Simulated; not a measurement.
# Calculated with an electronic-structure code: BaCoS2, settings compared

input.yaml:

```yaml
crystal:
  lattice:
    - [3.214749, 3.240352, 0.0]
    - [3.214749, -3.240352, 0.0]
    - [0.0, 0.0, -8.924218]
  atoms:
    - { symbol: Ba, position: [0.25, 0.75, 0.8019] }
    - { symbol: Ba, position: [0.75, 0.25, 0.1981] }
    - { symbol: Co, position: [0.25, 0.75, 0.4068] }
    - { symbol: Co, position: [0.75, 0.25, 0.5932] }
    - { symbol: S, position: [0.25, 0.75, 0.1504] }
    - { symbol: S, position: [0.75, 0.25, 0.8496] }
    - { symbol: S, position: [0.75, 0.75, 0.5] }
    - { symbol: S, position: [0.25, 0.25, 0.5] }
  symmetry: { tolerance: 0.0003 }
kpoints:
  mp_grid: { grid: [4, 4, 2], shift: [0, 0, 0] }
magnetization:
  spin_polarized: false
scf:
  occupations: { method: fermi_dirac }
hamiltonian:
  pseudopotentials: { kind: paw }
  xc: r2scan
basis:
  ecutwfc: 500
output:
  forces: true
  stress: true
  eigenvalues: true
```

Launch command:

```bash
dft run input.yaml --threads 1 --pin off --max-ram 2560MiB --backend cpu --events-out ev --progress --plain --runs-dir out
```

Origin of the cell: a database entry, scaled a little.

The smearing width isn't typed, so it takes its default of 0.1 eV.

Output of this run (shortened):

```
SCF iter   1: F=—  HF=-25824.857385 eV  Δρ=1.38e-2  dr2=2.06e-1  dr2_τ=1.22e-1  defer=5
SCF iter   2: F=—  HF=-25825.111531 eV  Δρ=6.47e-3  dr2=5.97e-2  dr2_τ=3.78e-3  defer=11
SCF iter   3: F=—  HF=-25825.112315 eV  Δρ=4.65e-3  dr2=9.36e-3  dr2_τ=1.07e-3  defer=11
SCF iter   4: F=—  HF=-25825.110239 eV  Δρ=1.37e-3  dr2=2.36e-3  dr2_τ=9.36e-5  defer=11
SCF iter   5: F=—  HF=-25825.110040 eV  Δρ=3.10e-4  dr2=3.00e-4  dr2_τ=1.53e-5  defer=11
SCF iter   6: F=—  HF=-25825.110024 eV  Δρ=6.62e-5  dr2=1.98e-5  dr2_τ=5.25e-7  defer=11
SCF iter   7: F=—  HF=-25825.110143 eV  Δρ=2.56e-5  dr2=3.16e-6  dr2_τ=7.59e-8  defer=11
SCF iter   8: F=—  HF=-25825.110143 eV  Δρ=1.36e-5  dr2=3.54e-7  dr2_τ=9.88e-9  defer=11
SCF iter   9: F=-25825.110143 eV  HF=-25825.110143 eV  Δρ=3.84e-6  dr2=1.63e-8  dr2_τ=4.36e-10
SCF 1 converged in 9 iterations: F = -25825.110143 eV  dr2 = 1.63e-8
SCF converged after 9 iterations
Free energy (F): -25825.110143 eV
Harris-Foulkes:  -25825.110143 eV  (|F-HF|=1.29e-8)
Internal energy: -25824.862920 eV  (E = F + TS)
E sigma→0 (E₀):  -25824.986531 eV
Entropy (-TS):   -0.247223 eV (-30.903 meV/atom)
Fermi energy:    8.537931 eV
--- Per-component energies (eV) ---
  E_band       = -913.696540
  E_kinetic    = 1662.643266
  E_local      = -11789.273825  (includes V_loc(G=0)·N_el)
  E_nonlocal   = 1151.957244
  E_hartree    = 5122.173261
  E_xc         = -992.658162
  E_vxc        = -1126.312430  (∫ρ·V_xc dr)
  E_paw        = -15995.573167  (= ΣΔE_a)
  E_vpaw       = -1117.593005  (= ΣTr[D̂ρ^β])
  E_aug_tail   = 0.000075  (compensation charges beyond the density's cutoff)
  E_vtau       = 60.525234  (kinetic-family band-sum trace: ∫τ·v_τ [+ j·A + Jᵃ·Aᵃ] dr)
  E_ewald      = -4983.242963
  E_core_change = -0.888648  (= ΣΔE_core)
  E_smearing   = -0.247223  (= −TS)
  Σ components = -25825.110143   (vs F -25825.110143, Δ=0.00e0)
--- Forces (eV/Å), atoms counted from 1 ---
  atom   1  Ba     0.000000     0.000000     0.051257
[… 2 lines left out …]
  atom   4  Co     0.000000     0.000000     0.576295
  atom   5  S      0.000000     0.000000    -0.640682
  atom   6  S      0.000000     0.000000     0.640682
  atom   7  S      0.000000     0.000000    -0.000000
  atom   8  S      0.000000     0.000000     0.000000
  max |Σ_I F_I| component: 0.0 eV/Å
--- Stress (GPa, compression-positive) ---
       -7.386931       0.000000       0.000000
        0.000000      -8.179697       0.000000
        0.000000       0.000000      -3.732068
  P = ⅓ Tr σ = -6.4329 GPa (-64.329 kbar)
```

The same input was run again with these changes:

1. `basis.ecutwfc` 500 → "200 eV"
2. `scf.lower_state_search` default → "off"; `hamiltonian.pseudopotentials` { kind: paw } → { kind: nc }; `hamiltonian.hubbard` default → { sites: [{ species: Co, l: d, u_eff: 6.0 }], double_counting: fll }
3. `hamiltonian.dispersion` default → d4
4. `hamiltonian.hubbard` default → { sites: [{ species: Co, l: d, u_eff: 4.0 }], double_counting: amf }; `scf.algorithm` default → direct_min

| run | end | SCF iterations | P (GPa) | max force component (eV/Å) | moment (μB) | ΔE(σ→0) (meV/atom) |
| --- | --- | --- | --- | --- | --- | --- |
| base | converged | 9 | -6.43 | 0.641 | – | 0 |
| 1 | converged | 12 | -7.88 | 0.974 | – | 5658.95 |
| 2 | converged | 14 | -9.09 | 1.413 | – | – |
| 3 | converged | 9 | -7.11 | 0.646 | – | – |
| 4 | converged | 8 | -3.41 | 1.202 | – | – |

Energies are compared only where functional, datasets, charge and starting cell are the same.

Not properties of the system: run 1 (too coarse or loose: `basis.ecutwfc` = "200 eV").

Caveats of the base run: no spin polarisation, so a magnetic state may lie lower; the k mesh is coarse if the cell is a metal.

Run 1: the cutoff lies below the datasets' advice.
Run 2: the cutoff lies below the datasets' advice; the norm-conserving files were made for PBE, not for this functional.

Time of the base run: 12 s on 1 thread of Intel(R) Xeon(R) 6975P-C (Granite Rapids) (shared host), peak memory 1.1 GiB, from the program's own first density.
